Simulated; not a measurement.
The system is ScAl.

```xyz
2
Lattice="3.3703 0.0000 0.0000 0.0000 3.3703 0.0000 0.0000 0.0000 3.3703" Properties=species:S:1:pos:R:3 pbc="T T T"
Sc    1.6852    1.6852    1.6852
Al    0.0000    0.0000    0.0000
```

The cell comes from a database or a generator and needn't be the stable form of this composition.

```yaml
Program: an electronic-structure code
Task: single point
Functional: PBE
Potentials_or_basis: all-electron LAPW, scalar-relativistic
Cutoff: 174 eV (chosen from the basis error)
Basis_error_allowed: 0.001 eV/atom
k_mesh: 8 × 8 × 8
Occupations: fermi-dirac, width 0.05 eV
Spin: no spin polarisation
```

On this cell: pressure 0.6 GPa; largest force zero by symmetry; band gap on the k mesh none (metal or under the smearing width).

The same run follows on a disturbed copy (atoms moved at random, drawn with an rms of 0.05 Å):

```
Sc Al
1.0
     3.37035    0.00000    0.00000
     0.00000    3.37035    0.00000
     0.00000    0.00000    3.37035
Sc Al
1 1
Direct
  0.51060 0.50626 0.49755
  0.02527 0.99959 0.98962
```

**Question.** What does the disturbed cell give?

**Answer.** The energy (extrapolated to zero smearing) moves by +4.6 meV/atom; pressure 0.7 GPa; largest force 0.300 eV/Å; band gap on the k mesh none (metal or under the smearing width).

Forces in eV/Å, atoms in the order of the input:
```
Sc   0.245 -0.112 -0.133
Al  -0.245  0.112  0.133
```

Stress tensor (GPa, compression positive):
```
 0.66 -0.06 -0.07
-0.06  0.69  0.03
-0.07  0.03  0.69
```

Of two timed runs behind this (PBE single point; inputs of 2 atoms), the shorter took 2.4 s of wall time and the longer 21 s, on one thread of Intel Xeon 6975P-C (Granite Rapids). Launch command: `dft run input.yaml --threads 1 --pin off --max-ram 3072MiB --backend cpu --events-out ev --progress --plain --runs-dir out`. The hosts were shared, and the program was a development build.
